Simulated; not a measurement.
## A series in volume scale on LaMg₃

Periodic Kohn-Sham DFT of a crystal at fixed atoms, scaled to volume_scale times the given cell; pressure positive in compression, energy less spherical unpolarised free atoms, largest_vzz the field gradient of largest size among the nuclei. The results are calculated, by an electronic-structure code.

The cell before it is scaled or strained (space group Fm-3m, No. 225):
```
LaMg3
1.0
      0.0000     3.7465     3.7465
      3.7465     0.0000     3.7465
      3.7465     3.7465     0.0000
La Mg
1 3
Direct
  0.00000 0.00000 0.00000
  0.50000 0.50000 0.50000
  0.25000 0.25000 0.25000
  0.75000 0.75000 0.75000
```

Settings of every row: method frozen-core PAW; functional LDA; relativity scalar; k mesh 9x9x9; filling fermi-dirac; smearing width 0.03 eV; wave cutoff 420 eV; paw set soft_2.

Atom start moment: 0 on all atoms.

Limits: PAW files made with PBE; no spin-orbit coupling on heavy atoms.

| row | volume scale | V (Å³/atom) | pressure (GPa) |
| --- | --- | --- | --- |
| 1 | 0.94 | 24.716 | -0.12 |
| 2 | 0.98 | 25.768 | -1.706 |
| 3 | 1 | 26.293 | ? |
| 4 | 1.01 | 26.556 | -2.706 |
| 5 | 1.04 | 27.345 | -3.566 |

Question: what pressure should row 3 give?

Worked fit of pressure. Take u = (V_r/V)^(2/3) − 1 with V_r = 26.162 Å³ an atom, which is twice the finite (Eulerian) strain; such expansions in the strain, on which the Birch-Murnaghan equation of state is built, carry the rest volume and the bulk modulus. The shown rows have u = 0.03863, 0.01017, -0.00992, -0.02905. Least squares give pressure = −2.2246 + 49.741 × u + 122.71 × u² GPa; a straight line predicts inner rows, each left out in turn, worse (root mean square 0.089 against 9.9e-05 GPa). All shown rows lie on it to the printed digit. The withheld row has u = -0.00332, so the fit gives −2.2246 + 49.741 × (-0.00332) + 122.71 × (-0.00332)² = -2.388 GPa.

The calculation gave -2.389 GPa. The fit lies 0.001 GPa (0.029 % of the column's range) above it, one unit of the last digit.

Time and hardware: 5 timed runs behind this (inputs of 4 atoms) took 7 to 32 s of wall time each (median 9.9 s), on one thread of Arm Neoverse V1. Launch command: `dft run input.yaml --threads 1 --pin off --max-ram 4096MiB --backend cpu --events-out ev --progress --plain --runs-dir out`. The hosts were shared with other jobs. The program was a development build.
